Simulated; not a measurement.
Geometry optimisation: input, command and trajectory.

```yaml
crystal:
  lattice:
    - [4.3842052779, 0.0, 0.0]
    - [0.0, 4.0740020743, 0.0]
    - [0.0, 0.0, 9.3639922901]
  atoms:
    - { symbol: "Y", position: [0.0, 0.0, 0.0] }
    - { symbol: "Y", position: [0.5, 0.5, 0.5] }
    - { symbol: Si, position: [0.0, 0.0, 0.3675057652] }
    - { symbol: Si, position: [0.5, 0.5, 0.1324942348] }
    - { symbol: Si, position: [0.5, 0.5, 0.8675057652] }
    - { symbol: Si, position: [0.0, 0.0, 0.6324942348] }
    - { symbol: Ru, position: [0.0, 0.5, 0.2458130407] }
    - { symbol: Ru, position: [0.5, 0.0, 0.2541869593] }
    - { symbol: Ru, position: [0.5, 0.0, 0.7458130407] }
    - { symbol: Ru, position: [0.0, 0.5, 0.7541869593] }
basis:
  ecutwfc: 420
kpoints:
  mp_grid: { grid: [8, 8, 4] }
hamiltonian:
  xc: pbesol
scf:
  occupations: { method: gaussian, width: 0.1 }
output:
  forces: true
  stress: true
  eigenvalues: true
relax:
  adjacent_minimum: "off"
  f_tol: 0.008
  max_steps: 40
  cell: { stress_tol: 0.015, fix: [a, angles] }
```

```bash
dft run input.yaml --threads 1 --pin off --max-ram 2560MiB --backend cpu --events-out ev --progress --plain --runs-dir out
```

The calculation used an electronic-structure code, DFT PBEsol, scalar-relativistic, plane waves, PAW.

Of 5 frames 4 are shown, positions in Å and forces in eV/Å; the SCF threshold varies from step to step. Steps run on the plane waves of an earlier cell, with a Pulay correction in the pressure. The basis is chosen afresh for the last frame, the zero of the energies, and at times for earlier ones too; energy and pressure can step there, also at an unchanged geometry. Where two frames share a geometry here, they differ by under 2 meV/atom and 0.3 GPa.

```xyz
10
Lattice="4.3842 0.0000 0.0000 0.0000 4.0740 0.0000 0.0000 0.0000 9.3640" Properties=species:S:1:pos:R:3:forces:R:3 pbc="T T T" step=1 free_energy_over_end_meV_per_atom=0.64 pressure_GPa=-4.84
Y     0.0000    0.0000    0.0000    0.0000    0.0000    0.0000
Y     2.1921    2.0370    4.6820    0.0000    0.0000    0.0000
Si    0.0000    0.0000    3.4413    0.0000    0.0000   -0.0759
Si    2.1921    2.0370    1.2407    0.0000    0.0000    0.0759
Si    2.1921    2.0370    8.1233    0.0000    0.0000   -0.0759
Si    0.0000    0.0000    5.9227    0.0000    0.0000    0.0759
Ru    0.0000    2.0370    2.3018    0.0000    0.0000   -0.1565
Ru    2.1921    0.0000    2.3802    0.0000    0.0000    0.1565
Ru    2.1921    0.0000    6.9838    0.0000    0.0000   -0.1565
Ru    0.0000    2.0370    7.0622    0.0000    0.0000    0.1565
10
Lattice="4.3842 0.0000 0.0000 0.0000 4.0540 0.0000 0.0000 0.0000 9.3555" Properties=species:S:1:pos:R:3:forces:R:3 pbc="T T T" step=2 free_energy_over_end_meV_per_atom=0.06 pressure_GPa=-3.90
Y     0.0000    0.0000    0.0000    0.0000    0.0000    0.0000
Y     2.1921    2.0270    4.6777    0.0000    0.0000    0.0000
Si    0.0000    0.0000    3.4362    0.0000    0.0000    0.0046
Si    2.1921    2.0270    1.2415    0.0000    0.0000   -0.0046
Si    2.1921    2.0270    8.1139    0.0000    0.0000    0.0046
Si    0.0000    0.0000    5.9193    0.0000    0.0000   -0.0046
Ru    0.0000    2.0270    2.2805    0.0000    0.0000    0.0383
Ru    2.1921    0.0000    2.3973    0.0000    0.0000   -0.0383
Ru    2.1921    0.0000    6.9582    0.0000    0.0000    0.0383
Ru    0.0000    2.0270    7.0750    0.0000    0.0000   -0.0383
10
Lattice="4.3842 0.0000 0.0000 0.0000 4.0586 0.0000 0.0000 0.0000 9.3673" Properties=species:S:1:pos:R:3:forces:R:3 pbc="T T T" step=3 free_energy_over_end_meV_per_atom=-0.01 pressure_GPa=-4.25
Y     0.0000    0.0000    0.0000    0.0000    0.0000    0.0000
Y     2.1921    2.0293    4.6837    0.0000    0.0000    0.0000
Si    0.0000    0.0000    3.4403    0.0000    0.0000   -0.0062
Si    2.1921    2.0293    1.2434    0.0000    0.0000    0.0062
Si    2.1921    2.0293    8.1240    0.0000    0.0000   -0.0062
Si    0.0000    0.0000    5.9271    0.0000    0.0000    0.0062
Ru    0.0000    2.0293    2.2873    0.0000    0.0000   -0.0016
Ru    2.1921    0.0000    2.3963    0.0000    0.0000    0.0016
Ru    2.1921    0.0000    6.9710    0.0000    0.0000   -0.0016
Ru    0.0000    2.0293    7.0800    0.0000    0.0000    0.0016
10
Lattice="4.3842 0.0000 0.0000 0.0000 4.0590 0.0000 0.0000 0.0000 9.3671" Properties=species:S:1:pos:R:3:forces:R:3 pbc="T T T" step=5 free_energy_over_end_meV_per_atom=0.00 pressure_GPa=-4.26
Y     0.0000    0.0000    0.0000    0.0000    0.0000    0.0000
Y     2.1921    2.0295    4.6836    0.0000    0.0000    0.0000
Si    0.0000    0.0000    3.4399    0.0000    0.0000   -0.0021
Si    2.1921    2.0295    1.2437    0.0000    0.0000    0.0021
Si    2.1921    2.0295    8.1234    0.0000    0.0000   -0.0021
Si    0.0000    0.0000    5.9272    0.0000    0.0000    0.0021
Ru    0.0000    2.0295    2.2872    0.0000    0.0000   -0.0004
Ru    2.1921    0.0000    2.3963    0.0000    0.0000    0.0004
Ru    2.1921    0.0000    6.9708    0.0000    0.0000   -0.0004
Ru    0.0000    2.0295    7.0799    0.0000    0.0000    0.0004
```

The run took 7.4 min on 1 thread of Arm Neoverse N1, with other jobs on the host, peak memory 0.79 GiB.